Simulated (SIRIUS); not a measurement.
EuS under changes of volume

One of the cells (25.895 Å³/atom); the others are scaled copies at fixed shape and fractional positions:

```
Eu S
1.0
     0.00000    2.95851    2.95851
     2.95851    0.00000    2.95851
     2.95851    2.95851    0.00000
Eu S
1 1
Cartesian
  0.0000 0.0000 0.0000
  2.9585 2.9585 2.9585
```

```yaml
Program: SIRIUS 7.12.0
Functional: PBEsol
Potentials_or_basis: all-electron FP-LAPW
Cutoff: 168 eV
Basis: apw+lo standard
k_mesh: 8 × 8 × 8
Occupations: fermi-dirac, width 0.05 eV
Spin: collinear spin, ferromagnetic start
Starting_moments: "[7.0, 0.0] μB"
```

```tsv
volume (Å³/atom)	energy over the lowest point (meV/atom)	moment (μB per cell)
24.838	0.00	6.98
25.367	11.66	6.99
25.895	26.34	6.99
26.952	62.86	7.00
27.481	?	?
```

Task: What does the run at 27.481 Å³/atom give?

Result: Energy over the lowest point 84.17 meV/atom; moment 7.00 μB per cell.

Worked out: A Birch-Murnaghan fit of order 2 (a polynomial in V^(-2/3)) to the other rows has no minimum within the range. It gives 84.36 meV/atom at 27.481 Å³/atom, against the run's 84.17. A straight line through the other rows of the moment, of slope 0.00865 μB per Å³/atom, extrapolates to 7.00 μB, against the run's 7.00.

Energies are extrapolated to zero smearing.

Caveats: a cell with one magnetic atom can't hold antiferromagnetic order, which such compounds often take; without U or exact exchange the f levels are misplaced, which can close gaps and shift moments and volumes.

Run times: 5 timed runs behind this (PBEsol equation of state; inputs of 2 atoms) took 4.6 to 6.3 min of wall time each (median 5.7 min), on one thread of Intel Xeon Platinum 8259CL (Skylake/Cascade Lake). The hosts were shared, so the times are rough.
